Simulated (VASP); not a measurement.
RbCl, 2 atoms in the cell. It takes space group Fmmm (No. 69, orthorhombic). The conventional cell has a = 5.959 Å, b = 6.810 Å, c = 6.875 Å, α = 90.00°, β = 90.00°, γ = 90.00°. Rb (site symmetry mmm) has 4 Cl at 2.98 to 3.40 Å as nearest neighbours. Cl (site symmetry mmm) has 4 Rb at 2.98 to 3.40 Å as nearest neighbours.  The cell isn't the ideal one: strain +e along x and -e along y -0.0700, strain +e along z and -e/2 along x and y +0.0400.

```yaml
Program: VASP 6.6.1
Task: single point
Functional: PBEsol
Potentials_or_basis: VASP PAW PBE potentials, release 64 (Rb_sv, Cl)
Cutoff: 520 eV
k_mesh: 6 × 6 × 6
Occupations: gaussian, width 0.05 eV
Spin: no spin polarisation
Dipole_correction: no
Further_INCAR_settings: ALGO = Normal; EDIFF = 1e-07; NBANDS = 15
```

Potentials or basis: VASP PAW PBE potentials, release 64 (Rb_sv, Cl).

The run is started by

```bash
$ cat potpaw_PBE.64/Rb_sv/POTCAR potpaw_PBE.64/Cl/POTCAR > POTCAR
$ mpirun -np 1 vasp_std > vasp.out
```

Hardware: 1 thread of Intel(R) Xeon(R) 6975P-C (Granite Rapids), with other jobs on the host.

Problem. How long does it take, and how much memory?

Solution. It took 20 s on 1 thread of Intel(R) Xeon(R) 6975P-C (Granite Rapids) (shared host), peak memory 0.22 GiB. Counts: scf iterations 15, k points 46.
